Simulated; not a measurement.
# TaN: the effect of functional

The system is TaN.

```
CELL_PARAMETERS angstrom
2.93800 0.00000 0.00000
-1.46900 2.54438 0.00000
0.00000 0.00000 2.88300
ATOMIC_POSITIONS crystal
Ta 0.00000 0.00000 0.50000
N 0.66667 0.33333 0.00000
```

Alike in all runs:

```yaml
Program: an electronic-structure code
Task: band structure
Potentials_or_basis: all-electron LAPW, scalar-relativistic
Cutoff: 350 eV (chosen from the basis error)
Basis_error_allowed: 0.001 eV/atom
k_mesh: 10 × 10 × 9
Occupations: fermi-dirac, width 0.05 eV
Spin: no spin polarisation
```

Problem. One run gave: pressure -0.1 GPa. Which functional did it use?
A. r2SCAN
B. PBEsol
C. LDA

Solution. A.

```tsv
functional	pressure (GPa)
PBEsol	-4.8
LDA	-11.5
r2SCAN	-0.1
```

Cost: 3 timed runs behind this (inputs of 2 atoms) needed 14 to 27 s of wall time each, on one thread of AMD EPYC 7R13 (Zen 3) or AMD EPYC 9R45 (Zen 5). The hosts were shared, and the program was a development build.
